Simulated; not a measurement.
## Stress against strain in AlAs

```yaml
crystal:
  lattice:
    - [0.00000, 2.83040, 2.83040]
    - [2.83040, 0.00000, 2.83040]
    - [2.83040, 2.83040, 0.00000]
  atoms:
    - { symbol: Al, position: [0.00000, 0.00000, 0.00000] }
    - { symbol: As, position: [0.75000, 0.75000, 0.75000] }
```

Atoms are numbered in the order listed.

Conventional cell: a = 5.661 Å, b = 5.661 Å, c = 5.661 Å, α = 90.00°, β = 90.00°, γ = 90.00°. Al (atom 1) has 4 As at 2.45 Å as nearest neighbours. As (atom 2) is surrounded by 4 Al at 2.45 Å.

The cell is COD entry 1540257, as deposited and not checked against the literature; nothing was relaxed.

Level of theory: DFT, PBEsol, all-electron LAPW, scalar-relativistic.

Sampling and basis: a Γ-centred 10×10×10 k mesh, Fermi–Dirac smearing of 0.05 eV, basis error target 0.5 meV/atom, no spin polarisation.

The strain is applied along the Cartesian axes of the cell as listed (the other components stay zero). Fractional coordinates are held (clamped ions).

σ is the change of stress from the unstrained cell, whose pressure is 0.52 GPa (positive in compression); in σ tension is positive, so slopes are stress–strain coefficients at that pressure.

Only quantities that a quadratic follows smoothly over the whole series are listed; rougher ones are left out.

| εxx = εyy | σzz (GPa) | σxx (GPa) |
| --- | --- | --- |
| -0.0300 | -3.99 | -5.66 |
| -0.0200 | -2.52 | -3.62 |
| 0.0000 | 0.00 | 0.00 |
| 0.0100 | 1.07 | 1.59 |
| 0.0200 | 2.02 | 3.06 |
| 0.0300 | 2.88 | 4.40 |

(1) Fit the series and read off the stiffness at zero strain.

(2) One run, at εxx = εyy = -0.0100, is withheld. Predict its row.

## Answers

(1) Least-squares fits y = p0 + p1 x + p2 x² to the rows give σzz (GPa): p1 = 114, p2 = -610; σxx (GPa): p1 = 167, p2 = -690. So 2 C12 = 114 GPa and C11 + C12 = 167 GPa.

(2) The fits give -1.21, -1.75; the run gave -1.19, -1.73.

Time and hardware: 7 timed runs behind this (inputs of 2 atoms) needed 30 to 44 s of wall time each (median 42 s), on one thread of Arm Neoverse V1. Launch command: `dft run input.yaml --threads 1 --pin off --max-ram 3072MiB --backend cpu --events-out ev --progress --plain --runs-dir out`. The hosts were shared, and the program was a development build.
